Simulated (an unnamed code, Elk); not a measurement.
**ZrS$_{2}$: eigenvalues along the path**

```
Zr S
1.0
     3.63000   -0.05445   -0.05445
    -1.86215    3.17090   -0.01993
    -0.08775   -0.08775    5.85000
Zr S
1 2
Direct
  0.00000 0.00000 0.00000
  0.33333 0.66667 0.24920
  0.66667 0.33333 0.75080
```

Atoms are numbered in the order listed.

The cell is COD entry 5910006, as deposited and not checked against the literature; nothing was relaxed. The listed cell was then made from it by scaling, straining or moving an atom.

All numbers below come from Elk 11.2.3 with local patches, DFT, PBE, all-electron APW+lo, Dirac cores, scalar-relativistic bands.

Numerical set-up: a Γ-centred 9×9×5 k mesh, Fermi–Dirac smearing of 0.0136 eV, R·Kmax = 8 on the mean sphere radius, lmax = 10, no spin polarisation; local orbitals for empty d or f shells were added to the species files; the unnamed code's LAPW agrees with Elk's plain run of this crystal within 0.15 eV in the gap (where the two part, Elk's levels and gaps are left out).

Path points, in fractions of the reciprocal vectors: Γ (0.000, 0.000, 0.000), X (0.000, 0.000, 0.500), Y (-0.500, 0.500, 0.000), Z (0.000, -0.500, 0.000), R (-0.500, 0.000, 0.500), T (-0.500, 0.000, 0.000), U (0.000, -0.500, 0.500). Levels in eV from the valence-band top; bands 5 to 22, counted from the lowest band of the run. The gap is 0.65 eV, indirect from Γ to U (0, -0.5, 0.5).

```
# k(1/Å) point b5 b6 b7 b8 b9 b10 b11 b12 b13 b14 b15 b16 b17 b18 b19 b20 b21 b22
0.000 Γ -12.92 -11.37 -4.67 -3.03 -2.77 -0.25 -0.18 0.00 1.31 1.62 2.19 4.70 4.86 5.72 5.94 9.24 9.70 12.31
0.179 - -12.86 -11.46 -4.46 -3.02 -2.76 -0.55 -0.30 -0.13 1.30 1.62 2.36 4.78 4.98 5.81 6.30 9.33 9.77 11.31
0.358 - -12.72 -11.68 -3.91 -2.99 -2.75 -1.43 -0.39 -0.20 1.28 1.60 2.55 4.96 5.23 6.08 7.10 9.48 9.86 10.18
0.537 X -12.62 -11.82 -3.49 -2.98 -2.74 -2.00 -0.44 -0.23 1.27 1.59 2.60 5.05 5.37 6.24 7.65 9.48 9.61 9.90
0.763 - -12.56 -11.77 -3.65 -3.17 -2.70 -1.47 -0.93 -0.53 1.41 1.89 2.79 4.56 5.18 6.82 7.65 9.43 9.93 10.16
0.989 - -12.36 -11.69 -3.82 -3.23 -2.56 -2.07 -0.97 -0.85 1.33 2.45 2.89 4.37 5.14 7.70 7.99 9.30 10.31 10.87
1.215 - -12.06 -11.67 -3.69 -3.37 -2.74 -2.46 -1.30 -1.18 1.16 2.88 3.05 5.20 5.37 7.30 8.88 9.28 10.01 10.81
1.440 - -11.87 -11.57 -4.27 -2.92 -2.80 -2.46 -1.90 -1.22 1.00 3.12 3.45 5.51 5.82 7.09 8.01 9.31 10.00 10.42
1.666 Y -11.87 -11.45 -4.58 -2.75 -2.73 -2.43 -2.10 -1.21 0.94 3.18 3.61 5.64 5.85 6.71 8.03 9.50 9.56 10.39
1.864 - -11.91 -11.52 -4.29 -3.11 -2.73 -2.48 -1.71 -1.20 0.99 3.10 3.50 5.49 5.62 7.23 7.86 9.29 9.91 10.64
2.061 - -12.17 -11.54 -3.76 -3.32 -2.99 -2.49 -1.15 -0.95 1.15 2.84 3.15 5.05 5.24 7.63 8.37 8.93 9.99 10.89
2.258 - -12.53 -11.47 -4.13 -3.23 -2.61 -2.13 -0.85 -0.32 1.35 2.43 2.70 4.53 4.90 7.30 7.74 9.20 10.09 11.03
2.456 - -12.81 -11.40 -4.52 -3.10 -2.74 -0.93 -0.41 -0.05 1.45 1.91 2.32 4.46 4.81 6.38 6.49 9.18 10.05 11.67
2.653 Γ -12.92 -11.37 -4.67 -3.03 -2.77 -0.25 -0.18 0.00 1.31 1.62 2.19 4.70 4.86 5.72 5.94 9.24 9.70 12.31
2.853 - -12.81 -11.40 -4.52 -3.07 -2.76 -0.87 -0.50 -0.06 1.49 1.88 2.30 4.53 4.68 6.32 6.63 9.32 9.92 11.78
3.053 - -12.51 -11.48 -4.11 -3.19 -2.63 -2.10 -0.98 -0.33 1.37 2.42 2.66 4.62 4.74 7.28 7.91 9.37 10.25 10.89
3.253 - -12.12 -11.56 -3.71 -3.29 -2.97 -2.50 -1.29 -0.98 1.12 2.85 3.11 5.06 5.21 7.63 8.49 9.03 10.14 10.75
3.453 - -11.88 -11.51 -4.28 -3.12 -2.61 -2.50 -1.73 -1.35 0.94 3.07 3.54 5.42 5.69 7.23 7.85 9.30 9.73 10.69
3.653 Z -11.85 -11.41 -4.59 -2.73 -2.69 -2.46 -2.04 -1.34 0.87 3.14 3.70 5.58 6.00 6.60 8.01 9.30 9.54 10.40
3.877 - -11.79 -11.47 -4.41 -3.07 -2.57 -2.41 -1.92 -1.70 1.26 3.01 3.66 5.08 6.04 7.18 8.12 9.11 9.97 10.50
4.100 - -11.66 -11.59 -4.05 -3.41 -2.74 -2.32 -2.28 -1.51 1.89 2.61 3.61 4.62 6.10 7.48 8.83 9.33 9.68 10.19
4.324 - -11.80 -11.43 -4.06 -3.75 -2.73 -2.28 -2.18 -1.22 1.80 2.69 3.57 4.61 5.86 7.62 8.23 8.72 9.90 11.07
4.547 - -11.93 -11.26 -4.50 -3.62 -2.89 -2.44 -1.54 -0.87 1.20 3.13 3.61 4.92 5.88 6.51 7.33 8.77 9.97 11.09
4.771 R -11.98 -11.20 -4.68 -3.47 -2.99 -2.61 -1.14 -0.71 0.88 3.30 3.68 5.18 5.52 6.52 7.18 7.80 10.51 11.21
4.996 - -12.00 -11.30 -4.46 -3.66 -2.95 -2.37 -1.16 -0.69 0.96 3.15 3.54 5.10 5.54 6.11 7.05 8.98 10.73 11.37
5.222 - -12.15 -11.48 -4.14 -3.40 -2.88 -2.52 -1.15 -0.45 1.19 2.78 3.43 4.56 4.94 6.93 7.41 9.67 10.73 11.33
5.447 - -12.48 -11.50 -4.14 -3.04 -2.90 -2.14 -0.94 -0.23 1.49 2.26 2.93 4.45 4.79 7.16 7.86 9.02 9.78 11.03
5.673 - -12.80 -11.41 -4.48 -2.99 -2.90 -0.87 -0.52 -0.11 1.65 1.67 2.39 4.56 4.81 6.31 6.66 9.32 9.79 11.29
5.898 Γ -12.92 -11.37 -4.67 -3.03 -2.77 -0.25 -0.18 0.00 1.31 1.62 2.19 4.70 4.86 5.72 5.94 9.24 9.70 12.31
6.101 - -12.81 -11.39 -4.52 -2.98 -2.91 -0.80 -0.55 -0.03 1.65 1.67 2.29 4.51 4.86 6.36 6.52 9.41 9.70 11.74
6.303 - -12.52 -11.45 -4.12 -3.15 -2.85 -2.04 -1.03 -0.24 1.51 2.24 2.62 4.67 5.00 7.25 7.82 9.29 10.15 10.71
6.506 - -12.15 -11.49 -3.75 -3.23 -3.02 -2.77 -1.33 -0.84 1.26 2.73 3.08 5.21 5.39 7.54 8.26 8.96 10.26 10.69
6.709 - -11.90 -11.44 -4.27 -3.10 -2.80 -2.74 -1.56 -1.44 1.07 3.13 3.52 5.59 5.76 7.03 7.85 9.30 9.62 10.60
6.911 T -11.85 -11.36 -4.57 -2.82 -2.81 -2.67 -1.91 -1.45 1.01 3.31 3.70 5.74 5.89 6.48 8.09 9.17 9.56 10.18
7.100 - -11.85 -11.37 -4.47 -3.25 -2.72 -2.52 -1.73 -1.59 1.26 3.18 3.65 5.23 5.84 6.96 8.02 8.95 10.06 10.33
7.288 - -11.81 -11.41 -4.17 -3.58 -2.70 -2.43 -2.16 -1.26 1.67 2.95 3.57 4.62 5.84 7.63 8.25 8.54 10.51 10.88
7.476 - -11.72 -11.52 -3.96 -3.62 -2.73 -2.42 -2.21 -1.37 2.01 2.50 3.59 4.56 5.97 7.87 8.38 9.07 9.73 10.67
7.664 - -11.74 -11.51 -4.23 -3.48 -2.61 -2.21 -2.03 -1.53 1.58 2.71 3.62 4.72 6.32 6.99 8.31 9.16 9.78 10.21
7.852 - -11.88 -11.37 -4.57 -3.40 -2.66 -2.32 -1.39 -1.24 0.95 3.06 3.65 4.91 6.07 6.58 7.45 8.54 10.44 10.65
8.040 U -11.93 -11.31 -4.71 -3.37 -2.71 -2.38 -1.06 -1.00 0.65 3.13 3.68 5.07 5.64 6.49 7.32 8.11 10.58 11.23
```

Wall time of the runs with 3 atoms in the input: unnamed code, 60 s. They ran on one thread of Intel Xeon 6975P-C (Granite Rapids) or Intel Xeon Platinum 8259CL (Skylake/Cascade Lake). The hosts were shared with other jobs. The unnamed code was a development build.
